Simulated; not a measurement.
**SnO2 (P4_2/mnm): Ge in place of Sn**

Aim: put Ge in place of Sn into a supercell of SnO2 (P4_2/mnm) with 48 atoms, relax the atoms and find what it costs and how the neighbours respond.

Program: an electronic-structure code. Level of theory: DFT PBE, scalar-relativistic, plane waves, PAW. These are calculated values, not measurements.

3 further runs of the same task are left out: 3 set aside as unsound or not needed.

### 1 The starting structure

The cell holds 48 atoms (GeO32Sn15): a = 9.410 Å, b = 9.410 Å, c = 9.410 Å, α = 93.02°, β = 118.27°, γ = 118.27°.

The coordinates of this cell stand in the input of its own run.

The host was relaxed before at PBE: a = 4.827 Å, b = 4.827 Å, c = 3.238 Å, α = 90.00°, β = 90.00°, γ = 90.00° (conventional cell), 12.576 Å³/atom.

Places, in fractions of the supercell: Ge in place of Sn at (0.500, 0.375, 0.375). The start keeps the symmetry of the ideal site.

Earlier runs gave the host's free energy in this supercell, -114543.761 eV, its gap, 0.68 eV.

### 2 Charge 0, atoms relaxed

Contents of input.yaml:

```yaml
crystal:
  lattice:
    - [4.8271899931, 4.8271899931, -6.4763047095]
    - [-4.8271899931, 4.8271899931, 6.4763047095]
    - [4.8271899931, -4.8271899931, 6.4763047095]
  atoms:
    - { symbol: Ge, position: [0.5, 0.375, 0.375] }
    - { symbol: Sn, position: [0.5, 0.625, 0.625] }
    - { symbol: Sn, position: [0.5, 0.875, 0.875] }
    - { symbol: Sn, position: [0.5, 0.125, 0.125] }
    - { symbol: Sn, position: [0.0, 0.875, 0.375] }
    - { symbol: Sn, position: [0.0, 0.125, 0.625] }
    - { symbol: Sn, position: [0.0, 0.375, 0.875] }
    - { symbol: Sn, position: [0.0, 0.625, 0.125] }
    - { symbol: Sn, position: [0.0, 0.0, 0.0] }
    - { symbol: Sn, position: [0.0, 0.25, 0.25] }
    - { symbol: Sn, position: [0.0, 0.5, 0.5] }
    - { symbol: Sn, position: [0.0, 0.75, 0.75] }
    - { symbol: Sn, position: [0.5, 0.5, 0.0] }
    - { symbol: Sn, position: [0.5, 0.75, 0.25] }
    - { symbol: Sn, position: [0.5, 0.0, 0.5] }
    - { symbol: Sn, position: [0.5, 0.25, 0.75] }
    - { symbol: O, position: [0.5, 0.5282882602, 0.2217117398] }
    - { symbol: O, position: [0.5, 0.7782882602, 0.4717117398] }
    - { symbol: O, position: [0.5, 0.0282882602, 0.7217117398] }
    - { symbol: O, position: [0.5, 0.2782882602, 0.9717117398] }
    - { symbol: O, position: [1.0, 0.0282882602, 0.2217117398] }
    - { symbol: O, position: [1.0, 0.2782882602, 0.4717117398] }
    - { symbol: O, position: [1.0, 0.5282882602, 0.7217117398] }
    - { symbol: O, position: [1.0, 0.7782882602, 0.9717117398] }
    - { symbol: O, position: [0.5, 0.2217117398, 0.5282882602] }
    - { symbol: O, position: [0.5, 0.4717117398, 0.7782882602] }
    - { symbol: O, position: [0.5, 0.7217117398, 0.0282882602] }
    - { symbol: O, position: [0.5, 0.9717117398, 0.2782882602] }
    - { symbol: O, position: [1.0, 0.7217117398, 0.5282882602] }
    - { symbol: O, position: [1.0, 0.9717117398, 0.7782882602] }
    - { symbol: O, position: [1.0, 0.2217117398, 0.0282882602] }
    - { symbol: O, position: [1.0, 0.4717117398, 0.2782882602] }
    - { symbol: O, position: [0.3065765205, 0.1532882602, 0.1532882602] }
    - { symbol: O, position: [0.3065765205, 0.4032882602, 0.4032882602] }
    - { symbol: O, position: [0.3065765205, 0.6532882602, 0.6532882602] }
    - { symbol: O, position: [0.3065765205, 0.9032882602, 0.9032882602] }
    - { symbol: O, position: [0.8065765205, 0.6532882602, 0.1532882602] }
    - { symbol: O, position: [0.8065765205, 0.9032882602, 0.4032882602] }
    - { symbol: O, position: [0.8065765205, 0.1532882602, 0.6532882602] }
    - { symbol: O, position: [0.8065765205, 0.4032882602, 0.9032882602] }
    - { symbol: O, position: [0.6934234795, 0.3467117398, 0.3467117398] }
    - { symbol: O, position: [0.6934234795, 0.5967117398, 0.5967117398] }
    - { symbol: O, position: [0.6934234795, 0.8467117398, 0.8467117398] }
    - { symbol: O, position: [0.6934234795, 0.0967117398, 0.0967117398] }
    - { symbol: O, position: [0.1934234795, 0.8467117398, 0.3467117398] }
    - { symbol: O, position: [0.1934234795, 0.0967117398, 0.5967117398] }
    - { symbol: O, position: [0.1934234795, 0.3467117398, 0.8467117398] }
    - { symbol: O, position: [0.1934234795, 0.5967117398, 0.0967117398] }
  host:
    lattice:
      - [4.8271899931, 0.0, 0.0]
      - [0.0, 4.8271899931, 0.0]
      - [0.0, 0.0, 3.2381523548]
    atoms:
      - { symbol: Sn, position: [0.5, 0.5, 0.5] }
      - { symbol: Sn, position: [0.0, 0.0, 0.0] }
      - { symbol: O, position: [0.1934234795, 0.8065765205, 0.5] }
      - { symbol: O, position: [0.8065765205, 0.1934234795, 0.5] }
      - { symbol: O, position: [0.3065765205, 0.3065765205, 0.0] }
      - { symbol: O, position: [0.6934234795, 0.6934234795, 0.0] }
basis:
  ecutwfc: 420
  xc_grid: 2
kpoints:
  mp_grid: { grid: [2, 2, 2], shift: [0.5, 0.5, 0.5] }
hamiltonian:
  xc: pbe
scf:
  occupations: { method: gaussian, width: 0.02 }
output:
  forces: true
  stress: false
  eigenvalues: true
  charged_corrections: { defect_position: [0.5, 0.375, 0.375] }
relax:
  adjacent_minimum: "off"
  f_tol: 0.03
  max_steps: 40
```

Command:

```
$ dft run input.yaml --threads 8 --pin off --max-ram 16384MiB --backend cpu --events-out ev --progress --plain --runs-dir out
```

Standard output:

```text
Warning: RAYON_NUM_THREADS=8 ignored (pool sized by the plan → 8); use --threads N
Engine: dft, aarch64-unknown-linux-gnu
Pseudopotentials: kind: paw
Pseudopotential: Ge, paw, valence charge 14, recommended cutoff 420 eV (normal), Ge.paw
Pseudopotential: Sn, paw, valence charge 14, recommended cutoff 420 eV (normal), Sn.paw
Pseudopotential: O, paw, valence charge 6, recommended cutoff 420 eV (normal), O.paw
Functional definition: PBE
  parameter kappa = 0.804
  parameter beta = 0.06672455060314922
  exchange = pbe_x(kappa = kappa, mu = beta*pi^2/3)
  correlation = pbe_c(beta = beta)
Crystal: 48 atoms, lattice volume = 603.637 Å³
Basis set: ecut = 420 eV, 11809 PW (Γ), exchange–correlation on 128×128×128 points (8 copies of the dense FFT grid, shifted against one another)
Bands: 256, of which v1, the nominal top of the filled ones, is band 208 counted from 1 (207 counted from 0)
Symmetry: 8 space group operations
Space group: Fmmm (ITA 69), of the structure as read, at distance tolerance 8.5e-5 Å
k-points: 3 of 8
Non-local potential: Ge, projectors of the file, l = 0: 2, l = 1: 2, l = 2: 3, l = 3: 1
Non-local potential: Sn, projectors of the file, l = 0: 2, l = 1: 2, l = 2: 2, l = 3: 2
Non-local potential: O, projectors of the file, l = 0: 2, l = 1: 2, l = 2: 1
PAW form: soft (Blöchl's): semilocal exchange-correlation on the pseudo side does not see the compensation charge
PAW one-centre angular grid: Ge, 590 points (default); XC on 64 Gauss nodes
PAW one-centre angular grid: Sn, 590 points (default); XC on 64 Gauss nodes
PAW one-centre angular grid: O, 110 points (default); XC on 64 Gauss nodes
Initial density: superposition of atomic densities (neutral atoms: chi_scale 0, normalization atom), corrected by the library's trained network
Initial wavefunctions: pseudopotential atomic-orbital guess
Functional: x = pbe(κ = 0.804, μ = 0.2195149727645171), c = pbe(β = 0.06672455060314922)
SCF iter   1: F=—  HF=-112813.338732 eV  |F-HF|=—  |Δ(HF+E_count)|=         —  Δρ=1.51e-3  dr2=6.79e-3  ethr=1.77e-3  ⟨swp⟩=5.0  Hψ=3040  notcnv=0  defer=60
preconditioner: auto → Resta (q_TF=auto, 2.564 Å⁻¹)  ε∞=3.6  [insulator: Δε(μ)=1.579 eV  Ē_g=19.252 eV  σ=0.020 eV  W_gap=1.00  n_scr=168 (ndim 8)  ℏωp=30.8 eV  f_vac=0.039  D(μ)=0.00/eV (n_scr^D=0)  ε∞_Penn≈3.6]
SCF iter   2: F=—  HF=-112813.345058 eV  |F-HF|=—  |Δ(HF+E_count)|=   6.33e-3  Δρ=7.31e-4  dr2=1.46e-3  ethr=1.63e-6  ⟨swp⟩=2.7  Hψ=1564  notcnv=0  defer=125
SCF iter   3: F=—  HF=-112813.346812 eV  |F-HF|=—  |Δ(HF+E_count)|=   1.75e-3  Δρ=3.56e-4  dr2=4.66e-4  ethr=3.50e-7  ⟨swp⟩=2.0  Hψ=1267  notcnv=0  defer=125
SCF iter   4: F=—  HF=-112813.347366 eV  |F-HF|=—  |Δ(HF+E_count)|=   5.53e-4  Δρ=1.11e-4  dr2=7.06e-5  ethr=1.12e-7  ⟨swp⟩=2.0  Hψ=1017  notcnv=0  defer=125
iter 5 did not close the SCF: its close was put off for the readings that it lacked (scf_convergence_deferred on its scf_iter line)
SCF iter   5: F=-112813.347360 eV  HF=-112813.347364 eV  |F-HF|=4.31e-6  |Δ(HF+E_count)|=   1.11e-6  Δρ=5.75e-5  dr2=1.68e-5  ethr=1.70e-8  ⟨swp⟩=2.0  Hψ=1017  notcnv=0  defer=125
SCF iter   6: F=-112813.347369 eV  HF=-112813.347368 eV  |F-HF|=7.66e-7  |Δ(HF+E_count)|=   3.92e-6  Δρ=1.69e-5  dr2=1.45e-6  ethr=4.04e-9  ⟨swp⟩=10.7  Hψ=3866  notcnv=0
SCF 1 converged in 6 iterations: F = -112813.347369 eV  dr2 = 1.45e-6
relax step   1: F+E_penalty+E_count = -112813.34736918 eV  Δ(F+E_penalty+E_count) = +0.000e0 eV  max|allowed force component| = 1.208e0 eV/Å  Δτ_max = 0.0000 Å  (6 SCF iters, dr2 threshold 2.25e-5 eV, accepted)
Initial density: handed on by an earlier stage of this run
Initial wavefunctions: those handed on with the density
iter 1 solved again at ethr=3.50e-5 eV; its pass at ethr=3.10e-3 eV (dr2=1.46e-1 eV) is discarded
SCF iter   1: F=—  HF=-112813.900036 eV  |F-HF|=—  |Δ(HF+E_count)|=         —  Δρ=7.67e-3  dr2=1.49e-1  ethr=3.50e-5  ⟨swp⟩=2.0  Hψ=2409  notcnv=0  defer=126
preconditioner: auto → Resta (q_TF=auto, 2.564 Å⁻¹)  ε∞=3.6  [insulator: Δε(μ)=1.655 eV  Ē_g=19.268 eV  σ=0.020 eV  W_gap=1.00  n_scr=168 (ndim 8)  ℏωp=30.8 eV  f_vac=0.038  D(μ)=0.00/eV (n_scr^D=0)  ε∞_Penn≈3.6]
SCF iter   2: F=—  HF=-112813.873197 eV  |F-HF|=—  |Δ(HF+E_count)|=   2.68e-2  Δρ=3.56e-3  dr2=2.58e-2  ethr=3.50e-5  ⟨swp⟩=3.0  Hψ=1270  notcnv=0  defer=126
SCF iter   3: F=—  HF=-112813.872932 eV  |F-HF|=—  |Δ(HF+E_count)|=   2.65e-4  Δρ=1.46e-3  dr2=7.17e-3  ethr=6.21e-6  ⟨swp⟩=2.0  Hψ=1348  notcnv=0  defer=126
SCF iter   4: F=—  HF=-112813.872346 eV  |F-HF|=—  |Δ(HF+E_count)|=   5.86e-4  Δρ=3.40e-4  dr2=6.96e-4  ethr=1.72e-6  ⟨swp⟩=2.0  Hψ=1054  notcnv=0  defer=126
SCF iter   5: F=—  HF=-112813.872394 eV  |F-HF|=—  |Δ(HF+E_count)|=   4.75e-5  Δρ=1.43e-4  dr2=1.16e-4  ethr=1.67e-7  ⟨swp⟩=2.0  Hψ=1266  notcnv=0  defer=126
SCF iter   6: F=-112813.872382 eV  HF=-112813.872386 eV  |F-HF|=3.37e-6  |Δ(HF+E_count)|=   7.76e-6  Δρ=6.38e-5  dr2=1.82e-5  ethr=2.19e-8  ⟨swp⟩=11.3  Hψ=3571  notcnv=0
SCF 2 converged in 6 iterations: F = -112813.872382 eV  dr2 = 1.82e-5
relax step   2: F+E_penalty+E_count = -112813.87238241 eV  Δ(F+E_penalty+E_count) = -5.250e-1 eV  max|allowed force component| = 4.946e-1 eV/Å  Δτ_max = 0.0850 Å  (6 SCF iters, dr2 threshold 9.11e-5 eV, accepted)
SCF iter   1: F=—  HF=-112813.955207 eV  |F-HF|=—  |Δ(HF+E_count)|=         —  Δρ=4.59e-3  dr2=6.39e-2  ethr=1.39e-4  ⟨swp⟩=4.0  Hψ=1443  notcnv=0  defer=126
preconditioner: auto → Resta (q_TF=auto, 2.564 Å⁻¹)  ε∞=3.6  [insulator: Δε(μ)=1.658 eV  Ē_g=19.266 eV  σ=0.020 eV  W_gap=1.00  n_scr=168 (ndim 8)  ℏωp=30.8 eV  f_vac=0.038  D(μ)=0.00/eV (n_scr^D=0)  ε∞_Penn≈3.6]
SCF iter   2: F=—  HF=-112813.945155 eV  |F-HF|=—  |Δ(HF+E_count)|=   1.01e-2  Δρ=2.24e-3  dr2=1.02e-2  ethr=1.54e-5  ⟨swp⟩=2.7  Hψ=1395  notcnv=0  defer=126
SCF iter   3: F=—  HF=-112813.945161 eV  |F-HF|=—  |Δ(HF+E_count)|=   6.03e-6  Δρ=9.09e-4  dr2=2.70e-3  ethr=2.46e-6  ⟨swp⟩=2.0  Hψ=1203  notcnv=0  defer=126
SCF iter   4: F=—  HF=-112813.944992 eV  |F-HF|=—  |Δ(HF+E_count)|=   1.69e-4  Δρ=1.92e-4  dr2=1.58e-4  ethr=6.49e-7  ⟨swp⟩=2.3  Hψ=987  notcnv=0  defer=126
SCF iter   5: F=—  HF=-112813.945014 eV  |F-HF|=—  |Δ(HF+E_count)|=   2.24e-5  Δρ=8.72e-5  dr2=4.04e-5  ethr=3.80e-8  ⟨swp⟩=2.0  Hψ=1266  notcnv=0  defer=126
SCF iter   6: F=-112813.945009 eV  HF=-112813.945009 eV  |F-HF|=4.66e-7  |Δ(HF+E_count)|=   5.41e-6  Δρ=2.93e-5  dr2=3.92e-6  ethr=3.68e-9  ⟨swp⟩=13.7  Hψ=3518  notcnv=0
SCF 3 converged in 6 iterations: F = -112813.945009 eV  dr2 = 3.92e-6
relax step   3: F+E_penalty+E_count = -112813.94500852 eV  Δ(F+E_penalty+E_count) = -7.263e-2 eV  max|allowed force component| = 2.109e-1 eV/Å  Δτ_max = 0.0506 Å  (6 SCF iters, dr2 threshold 1.53e-5 eV, accepted)
SCF iter   1: F=—  HF=-112813.960714 eV  |F-HF|=—  |Δ(HF+E_count)|=         —  Δρ=2.47e-3  dr2=1.18e-2  ethr=4.10e-5  ⟨swp⟩=3.0  Hψ=1329  notcnv=0  defer=126
preconditioner: auto → Resta (q_TF=auto, 2.564 Å⁻¹)  ε∞=3.6  [insulator: Δε(μ)=1.653 eV  Ē_g=19.262 eV  σ=0.020 eV  W_gap=1.00  n_scr=168 (ndim 8)  ℏωp=30.8 eV  f_vac=0.038  D(μ)=0.00/eV (n_scr^D=0)  ε∞_Penn≈3.6]
SCF iter   2: F=—  HF=-112813.958523 eV  |F-HF|=—  |Δ(HF+E_count)|=   2.19e-3  Δρ=1.21e-3  dr2=2.81e-3  ethr=2.83e-6  ⟨swp⟩=2.0  Hψ=1036  notcnv=0  defer=126
SCF iter   3: F=—  HF=-112813.958913 eV  |F-HF|=—  |Δ(HF+E_count)|=   3.90e-4  Δρ=3.90e-4  dr2=7.39e-4  ethr=6.75e-7  ⟨swp⟩=2.0  Hψ=1251  notcnv=0  defer=126
SCF iter   4: F=—  HF=-112813.958795 eV  |F-HF|=—  |Δ(HF+E_count)|=   1.17e-4  Δρ=9.74e-5  dr2=5.73e-5  ethr=1.78e-7  ⟨swp⟩=2.0  Hψ=1017  notcnv=0  defer=126
SCF iter   5: F=-112813.958794 eV  HF=-112813.958796 eV  |F-HF|=2.55e-6  |Δ(HF+E_count)|=   1.03e-6  Δρ=3.57e-5  dr2=7.35e-6  ethr=1.79e-9  ⟨swp⟩=12.0  Hψ=4233  notcnv=0
SCF 4 converged in 5 iterations: F = -112813.958794 eV  dr2 = 7.35e-6
relax step   4: F+E_penalty+E_count = -112813.95879373 eV  Δ(F+E_penalty+E_count) = -1.379e-2 eV  max|allowed force component| = 2.788e-2 eV/Å  Δτ_max = 0.0228 Å  (5 SCF iters, dr2 threshold 7.47e-6 eV, accepted)
iter 1 solved again at ethr=1.77e-9 eV; its pass at ethr=3.10e-3 eV (dr2=7.34e-6 eV) is discarded
SCF iter   1: F=—  HF=-112813.958713 eV  |F-HF|=—  |Δ(HF+E_count)|=         —  Δρ=3.57e-5  dr2=7.35e-6  ethr=1.77e-9  ⟨swp⟩=1.0  Hψ=1796  notcnv=0
preconditioner: auto → Resta (q_TF=auto, 2.564 Å⁻¹)  ε∞=3.6  [insulator: Δε(μ)=1.655 eV  Ē_g=19.261 eV  σ=0.020 eV  W_gap=1.00  n_scr=168 (ndim 8)  ℏωp=30.8 eV  f_vac=0.038  D(μ)=0.00/eV (n_scr^D=0)  ε∞_Penn≈3.6]
SCF iter   2: F=—  HF=-112813.958796 eV  |F-HF|=—  |Δ(HF+E_count)|=   8.32e-5  Δρ=1.72e-5  dr2=1.99e-6  ethr=1.77e-9  ⟨swp⟩=2.0  Hψ=1266  notcnv=0
SCF iter   3: F=—  HF=-112813.958797 eV  |F-HF|=—  |Δ(HF+E_count)|=   3.48e-7  Δρ=1.01e-5  dr2=7.25e-7  ethr=4.77e-10  ⟨swp⟩=2.0  Hψ=987  notcnv=0
SCF iter   4: F=-112813.958797 eV  HF=-112813.958797 eV  |F-HF|=3.04e-8  |Δ(HF+E_count)|=   4.78e-7  Δρ=2.91e-6  dr2=4.55e-8  ethr=2.40e-11  ⟨swp⟩=4.0  Hψ=3119  notcnv=0
SCF 5 converged in 4 iterations: F = -112813.958797 eV  dr2 = 4.55e-8
relax step   5: F+E_penalty+E_count = -112813.95879712 eV  Δ(F+E_penalty+E_count) = -3.387e-6 eV  max|allowed force component| = 2.799e-2 eV/Å  Δτ_max = 0.0000 Å  (4 SCF iters, accepted)
SCF converged after 4 iterations
Free energy (F): -112813.958797 eV
Harris-Foulkes:  -112813.958797 eV  (|F-HF|=3.04e-8)
Internal energy: -112813.958797 eV  (E = F + TS)
E sigma→0 (E₀):  -112813.958797 eV
Fermi energy:    9.319959 eV
--- Per-component energies (eV) ---
  E_band       = -1355.177161
  E_kinetic    = 8533.555315
  E_local      = -25335.059886  (includes V_loc(G=0)·N_el)
  E_nonlocal   = 1522.372349
  E_hartree    = 12721.347885
  E_xc         = -8117.548880
  E_vxc        = -4459.088791  (∫ρ·V_xc dr)
  E_paw        = -69301.560290  (= ΣΔE_a)
  E_vpaw       = -7059.724830  (= ΣTr[D̂ρ^β])
  E_aug_tail   = 0.079149  (compensation charges beyond the density's cutoff)
  E_ewald      = -32837.144438
  E_smearing   = -0.000000  (= −TS)
  E_closure    = 0.000000  (closes the sum)
  Σ components = -112813.958797   (vs F -112813.958797, Δ=0.00e0)
--- Forces (eV/Å), atoms counted from 1 ---
  atom   1  Ge     0.00000000     0.00000000     0.00000000
  atom   2  Sn    -0.00000000    -0.00000000    -0.00811125
  atom   3  Sn     0.00000000     0.00000000     0.00000000
  atom   4  Sn     0.00000000     0.00000000     0.00811125
  atom   5  Sn     0.00000000     0.00000000     0.00000000
  atom   6  Sn     0.00000000     0.00000000     0.00000000
  atom   7  Sn    -0.00000000     0.00000000     0.00000000
  atom   8  Sn     0.00000000     0.00000000     0.00000000
  atom   9  Sn     0.02076866     0.02076866    -0.00954436
  atom  10  Sn     0.02076866     0.02076866     0.00954436
  atom  11  Sn    -0.02076866    -0.02076866    -0.00954436
  atom  12  Sn    -0.02076866    -0.02076866     0.00954436
  atom  13  Sn    -0.01453584     0.01453584     0.02798977
  atom  14  Sn    -0.01453584     0.01453584    -0.02798977
  atom  15  Sn     0.01453584    -0.01453584     0.02798977
  atom  16  Sn     0.01453584    -0.01453584    -0.02798977
  atom  17  O     -0.01530971     0.01530971     0.00000000
  atom  18  O      0.00969263    -0.00969263    -0.01488174
  atom  19  O     -0.02295592     0.02295592     0.00000000
  atom  20  O      0.00969263    -0.00969263     0.01488174
  atom  21  O      0.02668537     0.02662065     0.00000000
  atom  22  O     -0.00048899     0.00048899     0.00000000
  atom  23  O     -0.02662065    -0.02668537     0.00000000
  atom  24  O     -0.00048899     0.00048899     0.00000000
  atom  25  O      0.01530971    -0.01530971     0.00000000
  atom  26  O     -0.00969263     0.00969263    -0.01488174
  atom  27  O      0.02295592    -0.02295592     0.00000000
  atom  28  O     -0.00969263     0.00969263     0.01488174
  atom  29  O     -0.02668537    -0.02662065     0.00000000
  atom  30  O      0.00048899    -0.00048899     0.00000000
  atom  31  O      0.02662065     0.02668537     0.00000000
  atom  32  O      0.00048899    -0.00048899     0.00000000
  atom  33  O      0.01808433     0.01808433     0.00697465
  atom  34  O      0.01808433     0.01808433    -0.00697465
  atom  35  O     -0.00655061    -0.00655061     0.00323392
  atom  36  O     -0.00655061    -0.00655061    -0.00323392
  atom  37  O     -0.00103500    -0.00082581     0.00306919
  atom  38  O     -0.00103500    -0.00082581    -0.00306919
  atom  39  O     -0.00082581    -0.00103500     0.00306919
  atom  40  O     -0.00082581    -0.00103500    -0.00306919
  atom  41  O     -0.01808433    -0.01808433     0.00697465
  atom  42  O     -0.01808433    -0.01808433    -0.00697465
  atom  43  O      0.00655061     0.00655061     0.00323392
  atom  44  O      0.00655061     0.00655061    -0.00323392
  atom  45  O      0.00103500     0.00082581     0.00306919
  atom  46  O      0.00103500     0.00082581    -0.00306919
  atom  47  O      0.00082581     0.00103500     0.00306919
  atom  48  O      0.00082581     0.00103500    -0.00306919
  max |Σ_I F_I| component: 4.34e-18 eV/Å
--- Band table (eV) ---
```

[end of part 1 of 2]

Cost: 4 of the runs behind this (inputs of 6 to 48 atoms) took 2.2 to 39 s of wall time each, on 8 threads of Arm Neoverse V1. For example: PBE single point (48 atoms), 5.4 s; PBE cell relaxation (6 atoms), 8.3 s; PBE relaxation (48 atoms), 39 s. This isn't a like-for-like benchmark. The machines were shared, so the times are rough. The program was a development build.
